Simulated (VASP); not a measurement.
The system is TaO2.

```
Ta O
1.0
     4.95233    0.00000    0.00000
     0.00000    4.95233    0.00000
     0.00000    0.00000    2.85502
Ta O
2 4
Direct
  0.00000 0.00000 0.50000
  0.50000 0.50000 0.00000
  0.71329 0.28671 0.50000
  0.28671 0.71329 0.50000
  0.21329 0.21329 0.00000
  0.78671 0.78671 0.00000
```

The cell comes from a database or a generator and needn't be the stable form of this composition.

Program: VASP 6.6.1. Alike in all runs: task single point; no spin polarisation; cell as given; k mesh 8 × 8 × 12. Hardware: 1 thread of Intel(R) Xeon(R) 6975P-C (Granite Rapids), with other jobs on the host.

Question: Order these runs on this cell by their wall time, lowest first.
A. level PBEsol; potentials or basis VASP PAW PBE potentials, release 64 (Ta_pv, O_h); cutoff (eV) 900; smearing gaussian 0.1 eV
B. level r2SCAN; potentials or basis VASP PAW PBE potentials, release 64 (Ta_pv, O); cutoff (eV) 520; smearing gaussian 0.1 eV
C. level PBEsol; potentials or basis VASP PAW PBE potentials, release 64 (Ta_pv, O); cutoff (eV) 520; smearing gaussian 0.5 eV

Answer: C (75 s), A (170 s), B (370 s).
